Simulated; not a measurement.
## Na2BrCl: what symmetry allows forces and stress to be

```xyz
4
Lattice="2.0244 1.0699 6.6098 -2.0244 1.0699 6.6098 0.0000 -2.3309 6.6435" Properties=species:S:1:pos:R:3 pbc="T T T"
Na    0.0000   -0.1083    5.1080
Na    0.0000   -0.0829   14.7551
Br    0.0000   -0.0956    9.9315
Cl    0.0000    0.0000    0.0000
```

The calculation used DFT PBEsol, scalar-relativistic, plane waves, PAW.

Plane waves to 420 eV, a k mesh through Γ of 9×9×9 on the computed 4-atom cell and Gaussian smearing (0.02 eV); no spin polarisation.

This distorted cell has space group C2/m, with 4 operations.

Without a calculation: in which directions can each atom feel a force?

A force must be left unchanged by every operation that keeps its atom in place, so it lies in the space that those operations leave fixed. Atoms that the group maps onto each other feel forces of one size.
| atom | site symmetry | operations at the site | equivalent to atom | allowed force (Cartesian) |
| --- | --- | --- | --- | --- |
| Na1 | m | 2 | 1 | in the plane normal to (1.00, 0.00, 0.00) |
| Na2 | m | 2 | 1 | in the plane normal to (1.00, 0.00, 0.00) |
| Br3 | 2/m | 4 | 3 | none |
| Cl4 | 2/m | 4 | 4 | none |

That leaves 2 independent force components of 12. A relaxation in this cell that keeps the symmetry moves the atoms in these directions alone.

And the stress tensor?

It must be invariant under the point group, which leaves 4 independent components: xz, xy vanish.

Do the computed values obey this?

Yes. Forces (eV/Å):
```
Na1  0.000  0.102 -0.222
Na2  0.000 -0.102  0.222
Br3  0.000  0.000  0.000
Cl4  0.000  0.000  0.000
```

Stress (GPa, compression positive, xx yy zz yz xz xy): 1.14 1.88 1.08 0.07 0.00 0.00. The program imposes the same operations on density, forces and stress, so this confirms the analysis and is no independent test of the calculation.

The PBEsol single point behind this (4 atoms in its input) took 46 s (wall time) on one thread (processor not recorded). The command was `dft run input.yaml --threads 1 --pin off --max-ram 1331MiB --backend cpu --events-out ev --progress --plain --runs-dir out`. The program was a development build.
